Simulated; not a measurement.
A plane-wave DFT run (scalar-relativistic PAW potentials unless the input names others): input and command.

```yaml
crystal:
  lattice:
    - [0.0, 2.9303614858, 2.9303614858]
    - [2.9303614858, 0.0, 2.9303614858]
    - [2.9303614858, 2.9303614858, 0.0]
  atoms:
    - { symbol: In, position: [0.5, 0.5, 0.5], spin: 2.0 }
    - { symbol: As, position: [0.0, 0.0, 0.0] }
basis:
  ecutwfc: 420
kpoints:
  mp_grid: { grid: [12, 12, 12] }
hamiltonian:
  xc: pbesol
scf:
  occupations: { method: gaussian, width: 0.1 }
  max_iter: 75
output:
  forces: true
  eigenvalues: true
  stress: true
```

```bash
dft run input.yaml --threads 1 --pin off --max-ram 1331MiB --backend cpu --events-out ev --progress --plain --runs-dir out
```

What will the program do with this input?

The program refuses it, because of a moment without spin polarisation (crystal.atoms[0].spin: not typed → 2.0). Without that key it is accepted.

Abridged log:
```
Error: inconsistent input (magnetization.spin_polarized): false but per-atom `spin:`, `per_species`, `initial_magnetization`, `magnetic_field`, or `spin_locking` is set
```